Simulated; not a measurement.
Crystal: TaP.

```xyz
4
Lattice="-1.6625 1.6625 5.7007 1.6625 -1.6625 5.7007 1.6625 1.6625 -5.7007" Properties=species:S:1:pos:R:3 pbc="T T T"
Ta    0.0000    0.0000    8.5463
Ta    1.6625    0.0000    5.6960
P     0.0000    0.0000    1.8974
P     0.0000    1.6625    4.7477
```

The cell is a database's computed one.

Base run:

* Program: an electronic-structure code
* Functional: PBEsol
* Potentials or basis: all-electron LAPW, scalar-relativistic
* Cutoff: 235 eV (chosen from the basis error)
* Basis error allowed: 0.002 eV/atom
* k mesh: 11 × 11 × 11
* Occupations: fermi-dirac, width 0.05 eV
* Spin: no spin polarisation
* Hubbard terms: Ta d U = 4 eV

Its results: band gap on the k mesh none (metal or under the smearing width); pressure -1.7 GPa; largest force 0.004 eV/Å.

Question: The run is repeated on the same cell with these changes: hubbard terms from Ta d U = 4 eV to Ta d U = 6 eV. What comes out?

Answer: Band gap on the k mesh none (metal or under the smearing width); pressure -0.2 GPa; largest force 0.013 eV/Å.

Caveats: U is the effective U less J, on atomic orbitals that reach past the spheres; U without spin polarisation on a metal has little footing; the U is typed as a test and isn't derived for this compound.

Run times: of two timed runs behind this (inputs of 4 atoms), the shorter needed 3.2 min of wall time and the longer 3.7 min, on 2 threads of Intel Xeon at 2.5 GHz (Skylake/Cascade Lake). Launch command: `dft run input.yaml --threads 2 --pin off --max-ram 8192MiB --backend cpu --events-out ev --progress --plain --runs-dir out`. The hosts were shared with other jobs. The program was a development build.
